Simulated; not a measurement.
# NiH2O2 (P-3m1): which magnetic order lies lowest, part 4 of 4

Which of a few magnetic orders of NiH2O2 (P-3m1) is lowest at one geometry?

DFT PBE, scalar-relativistic, plane waves, PAW. Earlier steps stand in the parts before. The runs add the D3(BJ) dispersion term to the functional named.

## (7) Seeking zero pressure in the chosen order

Input file input.yaml:

```yaml
crystal:
  lattice:
    - [-3.1529306567, 0.0, 0.0]
    - [0.0, 0.0, -4.4479939613]
    - [0.0, -5.4610360902, 0.0]
  atoms:
    - { symbol: Ni, position: [0.0, 0.0, 0.0], spin: 1.73 }
    - { symbol: H, position: [0.0, -0.442937749, -0.3333333333] }
    - { symbol: H, position: [-0.5, -0.557062251, -0.1666666667] }
    - { symbol: O, position: [0.0, -0.224092695, -0.3333333333] }
    - { symbol: O, position: [-0.5, -0.775907305, -0.1666666667] }
    - { symbol: Ni, position: [0.5, 0.0, 0.5], spin: -1.73 }
    - { symbol: H, position: [0.5, -0.442937749, 0.1666666667] }
    - { symbol: H, position: [0.0, -0.557062251, 0.3333333333] }
    - { symbol: O, position: [0.5, -0.224092695, 0.1666666667] }
    - { symbol: O, position: [0.0, -0.775907305, 0.3333333333] }
basis:
  ecutwfc: 420
  ecutrho_ratio: 4
kpoints:
  mp_grid: { grid: [8, 6, 4] }
hamiltonian:
  xc: pbe
  dispersion: d3bj
scf:
  occupations: { method: gaussian, width: 0.05 }
  lower_state_search: "off"
output:
  forces: true
  stress: true
  eigenvalues: true
  populations: true
magnetization:
  spin_polarized: true
relax:
  f_tol: 0.01
  max_steps: 30
  cell: { stress_tol: 0.05 }
checkpoint:
  read: start.run
  write: ck
  compress: false
  write_wavefunctions: false
  write_every: 100000
```

start.run is the folder with the converged state of an earlier run on this cell.

Run with:

```console
$ dft run input.yaml --threads 2 --pin off --max-ram 5120MiB --backend cpu --events-out ev --progress --plain --runs-dir out
```

Output:

```text
Warning: checkpoint.read: spin seed differs: saved 576ea5d826a8…, current 6b56e40164cc…; the loaded state replaces the seed-built initial guess (but the starting_ns of a DFT+U solve that opens without the state's occupation matrices), so the run may converge into the producing seed's basin, or, where the symmetry group that follows from this deck's starting moments and starting_ns does not hold the saved magnetisation, lose that magnetisation at its first build. Where atoms have moved since the state was saved, this difference can also decide whether moments are moved with them. A self-consistent run of this deck without the state starts from its starting moments and, under a DFT+U term, its starting_ns
Warning: RAYON_NUM_THREADS=2 ignored (pool sized by the plan → 2); use --threads N
Engine: dft, aarch64-unknown-linux-gnu
Pseudopotentials: kind: paw
Pseudopotential: Ni, paw, valence charge 18, recommended cutoff 420 eV (normal), Ni.paw
Pseudopotential: H, paw, valence charge 1, recommended cutoff 420 eV (normal), H.paw
Pseudopotential: O, paw, valence charge 6, recommended cutoff 420 eV (normal), O.paw
Functional definition: PBE
  parameter kappa = 0.804
  parameter beta = 0.06672455060314922
  exchange = pbe_x(kappa = kappa, mu = beta*pi^2/3)
  correlation = pbe_c(beta = beta)
Crystal: 10 atoms, lattice volume = 76.587 Å³
Basis set: ecut = 420 eV, 1503 PW (Γ), exchange–correlation on 48×60×80 points (8 copies of the dense FFT grid, shifted against one another)
Bands: 44, of which v1, the nominal top of the filled ones, is band 32 counted from 1 (31 counted from 0)
Symmetry: 4 space group operations
Space group: P2/m (ITA 10), of the structure as read, at distance tolerance 4.2e-5 Å
Magnetic group: BNS 10.49 (UNI 56), of the structure as read, at distance tolerance 4.2e-5 Å
k-points: 70 of 192
Non-local potential: Ni, projectors of the file, l = 0: 3, l = 1: 2, l = 2: 3, l = 3: 1
Non-local potential: H, projectors of the file, l = 0: 2, l = 1: 1
Non-local potential: O, projectors of the file, l = 0: 2, l = 1: 2, l = 2: 1
PAW form: soft (Blöchl's): semilocal exchange-correlation on the pseudo side does not see the compensation charge
PAW one-centre angular grid: Ni, 590 points (default); XC on 64 Gauss nodes
PAW one-centre angular grid: H, 110 points (default); XC on 64 Gauss nodes
PAW one-centre angular grid: O, 110 points (default); XC on 64 Gauss nodes
Initial density: read from a saved state, or passed on in memory by an earlier SCF of this step, an earlier step, the calling program or the single point that the run made first
Stability of the state it starts from, as read at its close in the collinear treatment: not read negative (Ritz values of 1 − χ₀K, real part plus size of imaginary part, from 0.91 to 1.0, by its mixing steps under the symmetry group of the SCF that read it); its run was given moments
Starting moments: Σ|m| = 3.46 μB on 2 of 10 sites; this step starts from the density that it was given
Initial wavefunctions: pseudopotential atomic-orbital guess
Functional: x = pbe(κ = 0.804, μ = 0.2195149727645171), c = pbe(β = 0.06672455060314922)
the translation (0.5, 0, 0.5) carries every atom to within crystal.symmetry.tolerance of an atom of its element with the starting moment reversed, but both spin channels are solved: the run starts from a saved state that isn't shown to keep it, or this solve from the single point that its walk made first
iter 1 solved again at ethr=8.37e-8 eV; its pass at ethr=3.10e-3 eV (dr2=5.36e-5 eV) is discarded
SCF iter   1: F=—  HF=-14012.303906 eV  |F-HF|=—  |Δ(HF+E_count)|=         —  Δρ=4.18e-6 (↑4.18e-6 ↓4.18e-6)  dr2=4.09e-8  dr2_m=2.14e-9  M=0.000 μB ∫|m|=3.708 μB  β_m=0.30  ethr=8.37e-8  ⟨swp⟩=3.9  Hψ=39634  notcnv=0
preconditioner: auto → Resta (q_TF=auto, 2.648 Å⁻¹)  ε∞=5.2  [insulator: Δε(μ)=1.194 eV  Ē_g=14.270 eV  σ=0.050 eV  W_gap=1.00  n_scr=20 (ndim 8)  ℏωp=29.4 eV  f_vac=0.045  D(μ)=0.00/eV (n_scr^D=0)  ε∞_Penn≈5.2]
spin=Collinear: Resta preconditioning applied to the charge; magnetization (m = ρ↑ − ρ↓) channel mixes plain (no charge-response kernel on spin).
SCF iter   2: F=-14012.303906 eV  HF=-14012.303906 eV  |F-HF|=4.30e-8  |Δ(HF+E_count)|=   5.48e-8  Δρ=3.04e-6 (↑3.04e-6 ↓3.04e-6)  dr2=2.69e-8  dr2_m=7.87e-10  M=0.000 μB ∫|m|=3.708 μB  ethr=6.40e-11  ⟨swp⟩=7.0  Hψ=25934  notcnv=0
WARN: dispersion: an atom stands within reach of a switch of its C6 between two reference coordination numbers of its element: through that C6 alone, e_disp changes by 0.025 eV or more while the distances to its neighbours run over a stretch of 0.05 Å that contains this geometry (sites counted from 0 in the run's list of atoms or, in a supercell that it derives, in that cell's: here a list of 10) — site 0 (Ni): coordination number 4.420 (about 3.79 to 5.05 with every neighbour 0.05 Å farther or nearer), switch near 4.043 between the references 6.292 (weight 0.98) and 1.794 (weight 0.00), e_disp changing by some 0.07 eV; site 5 (Ni): coordination number 4.420 (about 3.79 to 5.05 with every neighbour 0.05 Å farther or nearer), switch near 4.043 between the references 6.292 (weight 0.98) and 1.794 (weight 0.00), e_disp changing by some 0.07 eV; some 0.15 eV in sum. This is how the published method behaves, and the energy and the forces stay consistent. Where you compare this geometry's total energy with another's, compare their components.e_disp too, and, where the geometries are yours to choose, keep both on one side of the switch, which a site's coordination number tells: a relaxation that ends in reach of it can search the other side under relax.adjacent_minimum: search, except where no move that the cell, the constraints and the symmetry allow carries the atom there
SCF 1 converged in 2 iterations: F = -14012.303906 eV  dr2 = 2.69e-8
relax step   1: F+E_penalty+E_count = -14012.30390630 eV  Δ(F+E_penalty+E_count) = +0.000e0 eV  max|allowed force component| = 7.391e-2 eV/Å  Δτ_max = 0.0000 Å  P = +0.142 GPa  Ω = 76.587 Å³  (2 SCF iters, dr2 threshold 1.00e-7 eV, accepted)
[... from here on, the SCF cycles and remarks between the steps are left out ...]
relax step   2: F+E_penalty+E_count = -14012.30420836 eV  Δ(F+E_penalty+E_count) = -3.021e-4 eV  max|allowed force component| = 2.864e-2 eV/Å  Δτ_max = 0.0071 Å  P = -0.023 GPa  Ω = 76.870 Å³  energy of the carried Pulay correction = -1.542e-3 eV  (6 SCF iters, dr2 threshold 7.53e-7 eV, accepted)
relax step   3: F+E_penalty+E_count = -14012.30503563 eV  Δ(F+E_penalty+E_count) = -8.273e-4 eV  max|allowed force component| = 1.230e-2 eV/Å  Δτ_max = 0.0042 Å  P = -0.002 GPa  Ω = 76.785 Å³  energy of the carried Pulay correction = -1.083e-3 eV  (6 SCF iters, dr2 threshold 5.13e-8 eV, accepted)
relax step   4: F+E_penalty+E_count = -14012.30511790 eV  Δ(F+E_penalty+E_count) = -8.227e-5 eV  max|allowed force component| = 4.950e-3 eV/Å  Δτ_max = 0.0021 Å  P = -0.008 GPa  Ω = 76.783 Å³  energy of the carried Pulay correction = -1.070e-3 eV  (6 SCF iters, dr2 threshold 1.26e-8 eV, accepted)
relax step   5: F+E_penalty+E_count = -14012.30509511 eV  Δ(F+E_penalty+E_count) = +2.279e-5 eV  max|allowed force component| = 1.644e-3 eV/Å  Δτ_max = 0.0006 Å  P = -0.005 GPa  Ω = 76.789 Å³  energy of the carried Pulay correction = -1.104e-3 eV  (6 SCF iters, dr2 threshold 7.42e-9 eV, accepted)
relax step   6: F+E_penalty+E_count = -14012.30630618 eV  Δ(F+E_penalty+E_count) = -1.211e-3 eV  max|allowed force component| = 1.742e-3 eV/Å  Δτ_max = 0.0000 Å  P = +0.017 GPa  Ω = 76.789 Å³  stress off target by 1.08e-1 GPa  SCF on the basis re-selected at this cell (its energy is not comparable with the rows above)  (6 SCF iters)
relax step   7: F+E_penalty+E_count = -14012.30649092 eV  Δ(F+E_penalty+E_count) = -1.847e-4 eV  max|allowed force component| = 2.579e-3 eV/Å  Δτ_max = 0.0025 Å  P = -0.023 GPa  Ω = 76.749 Å³  energy of the carried Pulay correction = +1.304e-4 eV  (6 SCF iters, dr2 threshold 2.92e-8 eV, accepted)
relax step   8: F+E_penalty+E_count = -14012.30625907 eV  Δ(F+E_penalty+E_count) = +2.319e-4 eV  max|allowed force component| = 2.572e-3 eV/Å  Δτ_max = 0.0000 Å  P = -0.025 GPa  Ω = 76.749 Å³  stress off target by 2.88e-2 GPa  SCF on the basis re-selected at this cell (its energy is not comparable with the rows above)  (5 SCF iters)
basis re-selected at this cell: Δ(F+E_penalty+E_count) = +2.319e-4 eV, ΔP = -0.002 GPa vs the last step (what re-selecting the basis moved, of the pressure what is left beyond the Pulay correction that the steps carried, after the strain that the cell walked since its last selection, with what the two solves' SCF thresholds leave and, on support functions, any second-order correction that the steps lacked; it is no measure of the basis error at this ecutwfc). This SCF's stress stands 2.88e-2 GPa from its target on what of the cell is left free (relax.cell.stress_tol is 5.00e-2 GPa) and its largest allowed force component is 2.57e-3 eV/Å (relax.f_tol is 1.00e-2 eV/Å): within both
SCF converged after 5 iterations
Magnetization: 0.0000 μB (32.0000 up, 32.0000 down)
Absolute magnetization: 3.7139 μB (∫|ρ↑−ρ↓|, with the PAW one-centre terms)
Spin contamination: 1.9468 ħ² per cell (⟨S²⟩ above its minimum at these occupations)
Per-site moments (μB) at R_I (Å): [(1.5704628521412003, 0.8557502586921264), (-9.589772883927792e-5, 0.40184008792301545), (9.589611447621103e-5, 0.4018400974748084), (-0.0233223944989142, 0.40184008792301545), (0.02332238912985974, 0.4018400974748084), (-1.5704627911329194, 0.8557502273348602), (9.589611447620466e-5, 0.4018400974748084), (-9.589772883926689e-5, 0.4018400879230157), (0.02332238912985975, 0.4018400974748084), (-0.02332239449891424, 0.4018400879230157)]
Free energy (F): -14012.306259 eV
Harris-Foulkes:  -14012.306259 eV  (|F-HF|=8.37e-11)
Internal energy: -14012.306259 eV  (E = F + TS)
E sigma→0 (E₀):  -14012.306259 eV
Fermi energy:    8.323681 eV
--- Per-component energies (eV) ---
  E_band       = -986.939926
  E_kinetic    = 1308.874877
  E_local      = -11341.330423  (includes V_loc(G=0)·N_el)
  E_nonlocal   = 1485.630641
  E_hartree    = 4699.286582
  E_xc         = -493.861568
  E_vxc        = -632.621432  (∫ρ·V_xc dr)
  E_paw        = -3901.533112  (= ΣΔE_a)
  E_vpaw       = -1206.072777  (= ΣTr[D̂ρ^β])
  E_aug_tail   = 0.006143  (compensation charges beyond the density's cutoff)
  E_ewald      = -5768.122621
  E_disp       = -1.256778  (pairwise vdW)
  E_smearing   = -0.000000  (= −TS)
  E_closure    = 0.000000  (closes the sum)
  Σ components = -14012.306259   (vs F -14012.306259, Δ=0.00e0)
--- Forces (eV/Å), atoms counted from 1 ---
  atom   1  Ni     0.00000000     0.00000000     0.00000000
  atom   2  H      0.00000000     0.00013905     0.00068045
  atom   3  H      0.00000000    -0.00013829    -0.00067897
  atom   4  O      0.00000000    -0.00025800    -0.00257181
  atom   5  O      0.00000000     0.00025652     0.00257023
  atom   6  Ni     0.00000000     0.00000000     0.00000000
  atom   7  H      0.00000000     0.00013829     0.00067897
  atom   8  H      0.00000000    -0.00013905    -0.00068045
  atom   9  O      0.00000000    -0.00025652    -0.00257023
  atom  10  O      0.00000000     0.00025800     0.00257181
  max |Σ_I F_I| component: 0.00e0 eV/Å
--- Stress (GPa, compression-positive) ---
       -0.028783       0.000000       0.000000
        0.000000      -0.022522      -0.005768
        0.000000      -0.005791      -0.022267
  P = ⅓ Tr σ = -0.0245 GPa (-0.245 kbar)
--- Band table (eV; the first three rows and the last of 140) ---
  k-point 0 ↑: bands = ["-96.3986", "-94.3458", "-56.8215", "-56.8186", "-56.6909", "-54.7835", "-54.7801", "-54.7661", "-13.1368", "-12.2527", "-11.8515", "-11.5797", "-1.7645", "-0.0720", "0.5774", "1.5355", "2.3185", "2.6912", "2.9002", "3.2648", "3.8190", "3.8259", "5.2026", "5.2835", "5.7595", "6.0986", "6.1095", "6.6728", "6.7192", "6.8827", "7.2415", "7.7295", "9.3616", "9.6235", "9.8209", "13.6143", "14.0681", "15.5462", "16.0068", "18.2606", "18.9147", "19.8067", "21.3267", "22.1490"]
[... 3 lines left out ...]
--- Relaxed structure (6 steps of the walk, 6 accepted, 2 SCFs on fresh bases) ---
  F+E_penalty+E_count = -14012.30625907 eV   max|allowed force component| = 2.572e-3 eV/Å   (the final SCF, on the basis selected at the relaxed cell)
  cell:  # Å, volume = 76.7490 Å³
    - [-3.146492624782763, 0.0, 0.0]
    - [0.0, -0.00018745947170884926, -4.436267767437192]
    - [0.0, -5.498297730003317, -0.00023015385123244453]
  atoms:
    - { symbol: Ni, position: [0.0, 9.14065572524374e-22, -7.941366103997292e-21] }
    - { symbol: H, position: [0.0, -0.44263948374096174, -0.33386908811952815] }
    - { symbol: H, position: [-0.5, -0.5573605115156955, -0.166130885619215] }
    - { symbol: O, position: [0.0, -0.22306826853538747, -0.3315980360869086] }
    - { symbol: O, position: [-0.5, -0.7769317312684392, -0.16840197972974702] }
    - { symbol: Ni, position: [0.5, 3.3881317890172014e-21, 0.5] }
    - { symbol: H, position: [0.5, -0.44263948848430446, 0.166130885619215] }
    - { symbol: H, position: [0.0, -0.557360516259038, 0.33386908811952815] }
    - { symbol: O, position: [0.5, -0.22306826873156083, 0.16840197972974702] }
    - { symbol: O, position: [0.0, -0.7769317314646125, 0.3315980360869086] }
--- Löwdin populations: 10 sites ---
  site symbol       q [e]    m [muB]
     0     Ni     16.8742     1.5408
     1      H      0.6430     0.0026
     2      H      0.6430    -0.0026
     3      O      6.8233    -0.0686
     4      O      6.8233     0.0686
     5     Ni     16.8742    -1.5408
     6      H      0.6430    -0.0026
     7      H      0.6430     0.0026
     8      O      6.8233     0.0686
     9      O      6.8233    -0.0686
  spilling = 0.006038 (of n_electrons = 64.000000)
```

Wall time 1.9 min (2 threads of Arm Neoverse V1, shared host); peak memory 0.61 GiB.

Step by step:

```
step  energy from step 1 (meV/atom)  largest force component (eV/Å)  pressure (GPa)  volume (Å³/atom)
   1                            0.0                           0.074            0.14             7.659
   2                            0.0                           0.029           -0.02             7.687
   3                           -0.1                           0.012            0.00             7.679
   4                           -0.1                           0.005           -0.01             7.678
   5                           -0.1                           0.002            0.00             7.679
   6                           -0.2                           0.002            0.02             7.679
   7                           -0.3                           0.003           -0.02             7.675
   8                           -0.2                           0.003           -0.02             7.675
```

Step 1 is the start. Step 6 repeats a cell on a basis chosen anew, so the energy can jump there without a move. The run keeps the 4 symmetry operations that it found, so it can't reach a distortion that breaks them.

This gives: volume 7.675 Å³/atom, pressure -0.02 GPa, mesh gap 1.19 eV, moments in the atoms' spheres Ni 1.57, -1.57 μB.

## (8) Outcome

This closing draws on all 4 parts.

| quantity | value |
| --- | --- |
| orders tried | 5 |
| lowest | antiferromagnetic, propagation vector (0, 1/2, 0) |
| largest moment there | 1.57 μB |
| next above it | antiferromagnetic, propagation vector (0, 1/2, 1/2), 0.4 meV/atom |
| volume in the chosen order | 7.67 Å³/atom at -0.02 GPa |

In words: Of the orders that kept their pattern, the lowest is: antiferromagnetic, propagation vector (0, 1/2, 0). The next lies 0.4 meV/atom higher, too close to settle here. Only these orders were tried, at zero temperature; the one found in experiment may not be among them.
